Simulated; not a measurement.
# RbMgF3: a single-point run

Wanted: a converged single-point run for RbMgF3, and a check of what comes out. The structure is shown as the input types it.

Program: an electronic-structure code. Level of theory: density functional or hybrid calculation with the settings of its input, plane waves (as first typed). These are calculated values, not measurements.

**1. The starting structure**

Symmetry: Pm-3m, No. 221, cubic system. The conventional cell has a = 4.059 Å, b = 4.059 Å, c = 4.059 Å, α = 90.00°, β = 90.00°, γ = 90.00°. Around Rb (site symmetry m-3m) lie 12 F at 2.87 Å. Mg (site symmetry m-3m) is surrounded by 6 F at 2.03 Å. F (site symmetry 4/mmm) has 2 Mg at 2.03 Å and 4 Rb at 2.87 Å in its first shell of neighbours.

As a file:

```
CELL_PARAMETERS angstrom
4.05938 0.00000 0.00000
0.00000 4.05938 0.00000
0.00000 0.00000 4.05938
ATOMIC_POSITIONS crystal
Rb 0.00000 0.00000 0.00000
Mg 0.50000 0.50000 0.50000
F 0.00000 0.50000 0.50000
F 0.50000 0.00000 0.50000
F 0.50000 0.50000 0.00000
```

**2. The calculation**

input.yaml

```yaml
crystal:
  lattice:
    - [4.0593820841, 0.0, 0.0]
    - [0.0, 4.0593820841, 0.0]
    - [0.0, 0.0, 4.0593820841]
  atoms:
    - { symbol: Rb, position: [0.0, 0.0, 0.0] }
    - { symbol: Mg, position: [0.5, 0.5, 0.5] }
    - { symbol: F, position: [0.0, 0.5, 0.5] }
    - { symbol: F, position: [0.5, 0.0, 0.5] }
    - { symbol: F, position: [0.5, 0.5, 0.0] }
kpoints:
  mp_grid: { grid: [4, 4, 4] }
hamiltonian:
  xc: pbesol
scf:
  occupations: { method: fixed }
  n_extra_bands: 5
  mixing: { beta: 0.005 }
  max_iter: 69
output:
  forces: true
  stress: true
  eigenvalues: true
```

On the command line:

```bash
dft run input.yaml --threads 4 --pin off --max-ram 4608MiB --backend cpu --events-out ev --progress --plain --runs-dir out
```

**Question.** How will this run end, and is anything wrong with its input?

This run ends as converged. That alone doesn't make the input a sound one.

The suspect setting: scf.mixing.beta is 0.005. The risk: mixing too weak. Here it converged all the same; such a setting changes the road, not the converged state.

Run again and compare: delete scf.mixing.beta (the default then holds).

Of two timed runs behind this (inputs of 5 atoms), the shorter took 0.85 s of wall time and the longer 0.87 s, on 4 threads of Arm Neoverse N1. Among them: PBEsol single point, 0.85 s. The hosts were shared, and the program was a development build.
